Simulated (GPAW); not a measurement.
Runs of GPAW 26.7.0 on Ti3Sn. The structure is cubic, space group Fm-3m (No. 225). Conventional cell: a = 6.610 Å, b = 6.610 Å, c = 6.610 Å, α = 90.00°, β = 90.00°, γ = 90.00°. Sn (site symmetry m-3m) has 8 Ti at 2.86 Å as nearest neighbours. Ti (site symmetry m-3m) is surrounded by 8 Ti at 2.86 Å. Ti (site symmetry -43m) has 4 Sn at 2.86 Å and 4 Ti at 2.86 Å as nearest neighbours. Measurements of this composition are mostly on another form, of space group No. 194.

```csv
task,level,potentials or basis,cell,optimizer,fmax,max steps,convergence,band path,gap on the mesh (eV),pressure (GPa),relaxed volume (Å³/atom)
relaxation of cell and atoms,PBEsol+D3(BJ)+ATM,"PAW data sets generated in the run's folder for this functional, pw",relaxed,BFGS,0.02 eV/Å,60,density=1e-05 forces=0.0001,-,none,-0.1,16.58
relaxation of cell and atoms,PBEsol+D4,"PAW data sets generated in the run's folder for this functional, pw",relaxed,BFGS,0.02 eV/Å,60,density=1e-05 forces=0.0001,-,none,0.0,16.98
relaxation of cell and atoms,PBEsol+D3,"PAW data sets generated in the run's folder for this functional, pw",relaxed,BFGS,0.02 eV/Å,60,density=1e-05 forces=0.0001,-,none,-0.1,(b)
relaxation of cell and atoms,PBEsol+D3(BJ),"PAW data sets generated in the run's folder for this functional, pw",relaxed,BFGS,0.02 eV/Å,60,density=1e-05 forces=0.0001,-,none,-0.1,(a)
single point,PBEsol,"PAW data sets generated in the run's folder for this functional, pw",as given,-,-,-,-,-,none,-5.6,-
relaxation of cell and atoms,PBEsol,"PAW data sets generated in the run's folder for this functional, pw",relaxed,BFGS,0.02 eV/Å,60,density=1e-05 forces=0.0001,-,none,0.0,17.19
band structure,LDA,"the program's PAW data sets (release 1.2.1) made for this functional, pw",as given,-,-,-,-,"GXWKGLUWLK,UX",-,-9.5,-
```

Alike in all rows: no spin polarisation; k mesh 7 × 7 × 7; cutoff (eV) 600; smearing fermi-dirac 0.05 eV.

Problem. Fill in the values left out.

Solution. (a) 16.45; (b) 16.63.

Caveats: the real-space grid changes only in steps as the cell moves (some runs); pairwise dispersion overbinds metals, which lowers pressure and volume (some runs).

A k mesh can miss the band edges, and the runs leave out spin-orbit coupling on Sn.

A gap of «none» marks a metal or a gap under the smearing width.

Not every run made on this cell is shown here.

Run times: 7 timed runs behind this (inputs of 4 atoms) took 52 s to 2.8 min of wall time each (median 1.7 min), on one thread of AMD EPYC 9R45 (Zen 5) or Arm Neoverse V2. Among them: PBEsol single point, 52 s; PBEsol cell relaxation, 1.7 min; PBEsol+D3(BJ) cell relaxation, 1.7 min; PBEsol+D3 cell relaxation, 1.7 min; LDA band structure, 2.4 min; PBEsol+D4 cell relaxation, 2.8 min. Each time covers all that its run computed. The hosts were shared with other jobs.
